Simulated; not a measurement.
The cell is COD entry 2310909, as deposited and not checked against the literature; nothing was relaxed.

TlSbTe$_{2}$: DFT, PBE, all-electron LAPW, scalar-relativistic.

Command: `dft run input.yaml --threads 1 --pin off --max-ram 4096MiB --backend cpu --events-out ev --progress --plain --runs-dir out` The run took 2.9 min on 1 thread of Arm Neoverse V2, with other jobs on the host, peak memory 1 GiB.

```yaml
crystal:
  lattice:
    - [2.2124994778, 1.2773871691, 7.76767]
    - [-2.2124994778, 1.2773871691, 7.76767]
    - [0.0, -2.5547743382, 7.76767]
  atoms:
    - { symbol: Tl, position: [0.0, 0.0, 0.0] }
    - { symbol: Sb, position: [0.5, 0.5, 0.5] }
    - { symbol: Te, position: [0.243, 0.243, 0.243] }
    - { symbol: Te, position: [0.757, 0.757, 0.757] }
kpoints:
  mp_grid: { grid: [9, 9, 9] }
  band_path:
    path:
      - [0.0, 0.0, 0.0]
      - [0.5, 0.5, 0.5]
      - [0.8153043056, 0.1846956944, 0.5]
      - [0.5, -0.1846956944, 0.1846956944]
      - [0.5, 0.0, 0.0]
      - [0.0, 0.0, 0.0]
      - [0.3423478472, -0.3423478472, 0.0]
      - [0.6576521528, 0.0, 0.3423478472]
      - [0.5, 0.0, 0.5]
    npoints: 14
scf:
  occupations: { method: fermi_dirac, width: 0.05 }
hamiltonian:
  xc: pbe
  pseudopotentials: { kind: all_electron, lapw: { basis_error: 0.001 } }
output:
  forces: true
  stress: true
  eigenvalues: true
  populations: true
  dos: { projected: true, de: 0.2, e_range: [-14, 8] }
```

Output:

```
Tl: projections on atomic orbitals take those of the free atom 1s2 2s2 2p6 3s2 3p6 3d10 4s2 4p6 4d10 4f14 5s2 5p6 5d10 6s2 6p1, of charge +0.00 (hamiltonian.pseudopotentials.projection_atoms)
Sb: projections on atomic orbitals take those of the free atom 1s2 2s2 2p6 3s2 3p6 3d10 4s2 4p6 4d10 5s2 5p3, of charge +0.00 (hamiltonian.pseudopotentials.projection_atoms)
Te: projections on atomic orbitals take those of the free atom 1s2 2s2 2p6 3s2 3p6 3d10 4s2 4p6 4d10 5s2 5p4, of charge +0.00 (hamiltonian.pseudopotentials.projection_atoms)
LAPW: plane waves up to 7.042 Å⁻¹, error target 1.0e-3 eV per atom; small_component_spin mean_spin; Sb in spheres of 1.565 Å, 23 of its electrons in bands, Dirac shells []; Te in spheres of 1.548 Å, 24 of its electrons in bands, Dirac shells []; Tl in spheres of 1.621 Å, 35 of its electrons in bands, Dirac shells []
Engine: dft
Pseudopotentials: kind: all_electron
Pseudopotential: Tl, LAPW, valence charge 35, Koelling and Harmon's equation, gaussian nucleus
Pseudopotential: Sb, LAPW, valence charge 23, Koelling and Harmon's equation, gaussian nucleus
Pseudopotential: Te, LAPW, valence charge 24, Koelling and Harmon's equation, gaussian nucleus
Functional definition: PBE
  parameter kappa = 0.804
  parameter beta = 0.06672455060314922
  exchange = pbe_x(kappa = kappa, mu = beta*pi^2/3)
  correlation = pbe_c(beta = beta)
Crystal: 4 atoms, lattice volume = 131.719 Å³
Basis set: ecut = 188.93567752963128 eV, 773 PW (Γ), FFT grids on a1−a3, a2−a3, a3, exchange–correlation at level 2
Bands: 64, of which v1, the nominal top of the filled ones, is band 53 counted from 1 (52 counted from 0)
Symmetry: 12 space group operations
Space group: R-3m (ITA 166), of the structure as read, at distance tolerance 5.1e-5 Å
k-points: 85 of 729
Non-local potential: Tl, projectors of the file, none
Non-local potential: Sb, projectors of the file, none
Non-local potential: Te, projectors of the file, none
Initial density: superposition of atomic densities (chi_scale 0.1, normalization cell, long waves kept (reshape's long-wave potential 0.52 eV rms))
Initial wavefunctions: plane waves of lowest kinetic energy (no species holds an atomic orbital)
Functional: x = pbe(κ = 0.804, μ = 0.2195149727645171), c = pbe(β = 0.06672455060314922)
iter 1 solved again at ethr=5.89e-4 eV; its pass at ethr=1.00e-1 eV (dr2=6.24e-1 eV) is discarded
SCF iter   1: F=—  HF=-1096914.162292 eV  |F-HF|=—  |Δ(HF+E_count)|=         —  Δρ=1.38e-2  dr2=6.24e-1  ethr=5.89e-4  ⟨swp⟩=2.4  Hψ=33860  notcnv=0
preconditioner: auto → Kerker (q_TF=auto, 2.631 Å⁻¹)  [metal: Δε(μ)=0.107 eV  Ē_g=11.862 eV  σ=0.050 eV  W_gap=0.49  n_scr=36 (ndim 8)  ℏωp=17.7 eV  f_vac=0.086  D(μ)=0.03/eV (n_scr^D=0)]
SCF iter   2: F=—  HF=-1096914.026463 eV  |F-HF|=—  |Δ(HF+E_count)|=   1.36e-1  Δρ=8.18e-3  dr2=2.00e-1  ethr=5.89e-4  ⟨swp⟩=2.0  Hψ=16951  notcnv=0  defer=1
SCF iter   3: F=—  HF=-1096914.006792 eV  |F-HF|=—  |Δ(HF+E_count)|=   1.97e-2  Δρ=4.38e-3  dr2=6.02e-2  ethr=1.89e-4  ⟨swp⟩=2.0  Hψ=16020  notcnv=0
iter 4 solved again at ethr=2.88e-6 eV; its pass at ethr=5.68e-5 eV (dr2=3.05e-3 eV) is discarded
SCF iter   4: F=—  HF=-1096914.012164 eV  |F-HF|=—  |Δ(HF+E_count)|=   5.37e-3  Δρ=1.04e-3  dr2=3.06e-3  ethr=2.88e-6  ⟨swp⟩=2.0  Hψ=27373  notcnv=0
SCF iter   5: F=—  HF=-1096914.008651 eV  |F-HF|=—  |Δ(HF+E_count)|=   3.51e-3  Δρ=5.92e-4  dr2=1.09e-3  ethr=2.88e-6  ⟨swp⟩=2.2  Hψ=16059  notcnv=0
SCF iter   6: F=—  HF=-1096914.008761 eV  |F-HF|=—  |Δ(HF+E_count)|=   1.09e-4  Δρ=3.48e-4  dr2=3.14e-4  ethr=1.03e-6  ⟨swp⟩=2.2  Hψ=16059  notcnv=0
SCF iter   7: F=—  HF=-1096914.008906 eV  |F-HF|=—  |Δ(HF+E_count)|=   1.46e-4  Δρ=1.32e-4  dr2=1.10e-4  ethr=2.97e-7  ⟨swp⟩=3.0  Hψ=16521  notcnv=0
SCF iter   8: F=—  HF=-1096914.008923 eV  |F-HF|=—  |Δ(HF+E_count)|=   1.65e-5  Δρ=6.17e-5  dr2=3.86e-5  ethr=1.04e-7  ⟨swp⟩=3.0  Hψ=16292  notcnv=0
SCF iter   9: F=—  HF=-1096914.008923 eV  |F-HF|=—  |Δ(HF+E_count)|=   1.84e-7  Δρ=3.97e-5  dr2=8.64e-6  ethr=3.65e-8  ⟨swp⟩=3.0  Hψ=16422  notcnv=0
SCF iter  10: F=—  HF=-1096914.008923 eV  |F-HF|=—  |Δ(HF+E_count)|=   2.84e-7  Δρ=2.08e-5  dr2=2.13e-6  ethr=8.15e-9  ⟨swp⟩=2.0  Hψ=16044  notcnv=0
SCF iter  11: F=—  HF=-1096914.008923 eV  |F-HF|=—  |Δ(HF+E_count)|=   3.26e-7  Δρ=7.40e-6  dr2=1.54e-7  ethr=2.01e-9  ⟨swp⟩=3.0  Hψ=16221  notcnv=0
SCF iter  12: F=-1096914.008923 eV  HF=-1096914.008923 eV  |F-HF|=8.15e-9  |Δ(HF+E_count)|=   3.00e-8  Δρ=4.43e-6  dr2=6.74e-8  ethr=1.45e-10  ⟨swp⟩=3.0  Hψ=16583  notcnv=0
SCF 1 converged in 12 iterations: F = -1096914.008923 eV  dr2 = 6.74e-8
NSCF: frozen V_eff on 113 k-points
SCF converged after 12 iterations
Free energy (F): -1096914.008923 eV
Harris-Foulkes:  -1096914.008923 eV  (|F-HF|=8.15e-9)
Internal energy: -1096914.008554 eV  (E = F + TS)
E sigma→0 (E₀):  -1096914.008738 eV
Entropy (-TS):   -0.000369 eV (-0.092 meV/atom)
Fermi energy:    11.806264 eV
--- Per-component energies (eV) ---
  E_band       = -5060.017312
  E_kinetic    = 1208929.866759
  E_xc         = -24582.784450
  E_electrostatic = -2281261.090862  (all electrons and nuclei)
  E_smearing   = -0.000369  (= −TS)
  E_closure    = 0.000000  (closes the sum)
  E_atoms      = -1096900.537915  (free atoms, spherical and without spin; not in F)
  Σ components = -1096914.008923   (vs F -1096914.008923, Δ=0.00e0)
  Basis errors (estimates in eV, not in F): energy 3.7e-4 per atom: plane waves 3.4e-4 (1.8e-4 summed), levels above the bands 4.3e-66, relativity 2.5e-8, radial functions 3.1e-5, core shells 3.4e-8; eigenvalues (radial functions only) 3.7e-6; not estimated: angular momenta, meshes, grids; target (lapw.basis_error) 1.0e-3; muffin-tin radii Sb 1.565 Å, Te 1.548 Å, Tl 1.621 Å
--- Forces (eV/Å), atoms counted from 1 ---
  atom   1  Tl    -0.00000000     0.00000000     0.00000000
  atom   2  Sb     0.00000000     0.00000000     0.00000000
  atom   3  Te    -0.00000000    -0.00000000    -0.29413538
  atom   4  Te     0.00000000     0.00000000     0.29413538
  max |Σ_I F_I| component: 3.17e-30 eV/Å
--- Stress (GPa, compression-positive) ---
        1.580878       0.000000       0.000000
        0.000000       1.580878       0.000000
        0.000000       0.000000       1.084462
  P = ⅓ Tr σ = 1.4154 GPa (14.154 kbar)
--- Band table (eV; the first three rows and the last of 85) ---
  k-point 0: bands = ["-147.7420", "-147.7420", "-133.2220", "-114.7759", "-98.0846", "-98.0843", "-98.0805", "-98.0805", "-98.0793", "-98.0793", "-98.0791", "-97.7817", "-97.7817", "-97.7790", "-97.7790", "-97.7790", "-97.7790", "-86.1918", "-86.1918", "-86.1901", "-60.0186", "-60.0186", "-60.0058", "-25.1108", "-25.1108", "-25.1102", "-25.1102", "-25.1092", "-25.1089", "-25.1061", "-25.1061", "-25.1057", "-25.1057", "-17.9882", "-17.9882", "-17.9862", "-17.9831", "-17.9831", "-1.0442", "0.4031", "0.4031", "0.4453", "0.4460", "0.4610", "0.4610", "3.0444", "6.6212", "9.4313", "9.5985", "9.5985", "10.4033", "10.4033", "11.8127", "11.8228", "12.3815", "12.3815", "15.8589", "16.1272", "16.1272", "16.7447", "17.1074", "17.1074", "18.7330", "19.2148"]
  k-point 1: bands = ["-147.7420", "-147.7420", "-133.2220", "-114.7759", "-98.0846", "-98.0843", "-98.0805", "-98.0805", "-98.0793", "-98.0793", "-98.0791", "-97.7817", "-97.7817", "-97.7790", "-97.7790", "-97.7790", "-97.7790", "-86.1918", "-86.1918", "-86.1901", "-60.0186", "-60.0186", "-60.0058", "-25.1108", "-25.1108", "-25.1103", "-25.1102", "-25.1091", "-25.1089", "-25.1060", "-25.1059", "-25.1058", "-25.1057", "-17.9882", "-17.9879", "-17.9860", "-17.9834", "-17.9831", "-0.9437", "0.2633", "0.4087", "0.4429", "0.4510", "0.4617", "0.6505", "3.0808", "6.3106", "9.1850", "9.3698", "9.3985", "10.1841", "10.3339", "11.0836", "12.5114", "12.6511", "13.3176", "15.2187", "15.7432", "15.9335", "16.5708", "17.2067", "17.5175", "18.9787", "19.5138"]
  k-point 2: bands = ["-147.7420", "-147.7420", "-133.2220", "-114.7759", "-98.0846", "-98.0843", "-98.0805", "-98.0805", "-98.0793", "-98.0793", "-98.0791", "-97.7817", "-97.7817", "-97.7790", "-97.7790", "-97.7790", "-97.7790", "-86.1918", "-86.1918", "-86.1901", "-60.0187", "-60.0186", "-60.0058", "-25.1107", "-25.1107", "-25.1105", "-25.1103", "-25.1090", "-25.1087", "-25.1060", "-25.1058", "-25.1056", "-25.1054", "-17.9884", "-17.9870", "-17.9855", "-17.9841", "-17.9832", "-0.6582", "0.1690", "0.4191", "0.4356", "0.4663", "0.4673", "0.8755", "3.0908", "5.8231", "7.9046", "8.9461", "9.2450", "10.1203", "10.2779", "10.9204", "12.7390", "13.2006", "13.3297", "15.4493", "15.6893", "15.9429", "16.1275", "17.6884", "18.3171", "18.3716", "19.4430"]
  k-point 84: bands = ["-147.7420", "-147.7420", "-133.2220", "-114.7759", "-98.0846", "-98.0843", "-98.0805", "-98.0805", "-98.0793", "-98.0793", "-98.0791", "-97.7817", "-97.7817", "-97.7790", "-97.7790", "-97.7790", "-97.7790", "-86.1918", "-86.1918", "-86.1901", "-60.0186", "-60.0186", "-60.0058", "-25.1107", "-25.1107", "-25.1104", "-25.1103", "-25.1091", "-25.1089", "-25.1060", "-25.1059", "-25.1058", "-25.1057", "-17.9882", "-17.9879", "-17.9860", "-17.9834", "-17.9831", "-0.8243", "0.1520", "0.4038", "0.4088", "0.4599", "0.4613", "0.4617", "3.7356", "5.6630", "8.7907", "9.2981", "9.5017", "10.4556", "10.9561", "11.3381", "12.4532", "12.6709", "12.6720", "15.2484", "15.6032", "15.6083", "16.6122", "17.3537", "17.6280", "18.4290", "19.5012"]
--- Löwdin populations: 4 sites ---
  site symbol       q [e]
     0     Tl     81.1513
     1     Sb     50.6794
     2     Te     52.0265
     3     Te     52.0265
  spilling = 0.000493 (of n_electrons = 236.000000)
```

populations.tsv:

```
# site	symbol	l	j	q
# orbitals = lowdin
# n_electrons = 236.000000
# spilling = 0.000493
# projection_atom_Tl: 1s2 2s2 2p6 3s2 3p6 3d10 4s2 4p6 4d10 4f14 5s2 5p6 5d10 6s2 6p1
# projection_atom_Sb: 1s2 2s2 2p6 3s2 3p6 3d10 4s2 4p6 4d10 5s2 5p3
# projection_atom_Te: 1s2 2s2 2p6 3s2 3p6 3d10 4s2 4p6 4d10 5s2 5p4
0	Tl	0_1S	-	2.000000
0	Tl	0_2S	-	1.999999
0	Tl	0_3S	-	1.999983
0	Tl	0_4S	-	1.999841
0	Tl	0_5S	-	1.998043
0	Tl	0_6S	-	1.848791
0	Tl	1_2P	-	6.000000
0	Tl	1_3P	-	6.000000
0	Tl	1_4P	-	5.999982
0	Tl	1_5P	-	5.998269
0	Tl	1_6P	-	1.315456
0	Tl	2_3D	-	10.000000
0	Tl	2_4D	-	9.999999
0	Tl	2_5D	-	9.990896
0	Tl	3_4F	-	14.000000
1	Sb	0_1S	-	2.000000
1	Sb	0_2S	-	1.999994
1	Sb	0_3S	-	1.999912
1	Sb	0_4S	-	1.998834
1	Sb	0_5S	-	1.941448
1	Sb	1_2P	-	6.000000
1	Sb	1_3P	-	5.999987
1	Sb	1_4P	-	5.998568
1	Sb	1_5P	-	2.741218
1	Sb	2_3D	-	10.000000
1	Sb	2_4D	-	9.999422
2	Te	0_1S	-	1.999999
2	Te	0_2S	-	1.999967
2	Te	0_3S	-	1.999519
2	Te	0_4S	-	1.993969
2	Te	0_5S	-	1.806550
2	Te	1_2P	-	6.000000
2	Te	1_3P	-	5.999981
2	Te	1_4P	-	5.998105
2	Te	1_5P	-	4.229762
2	Te	2_3D	-	10.000000
2	Te	2_4D	-	9.998637
3	Te	0_1S	-	1.999999
3	Te	0_2S	-	1.999967
3	Te	0_3S	-	1.999519
3	Te	0_4S	-	1.993969
3	Te	0_5S	-	1.806550
3	Te	1_2P	-	6.000000
3	Te	1_3P	-	5.999981
3	Te	1_4P	-	5.998105
3	Te	1_5P	-	4.229762
3	Te	2_3D	-	10.000000
3	Te	2_4D	-	9.998637
```
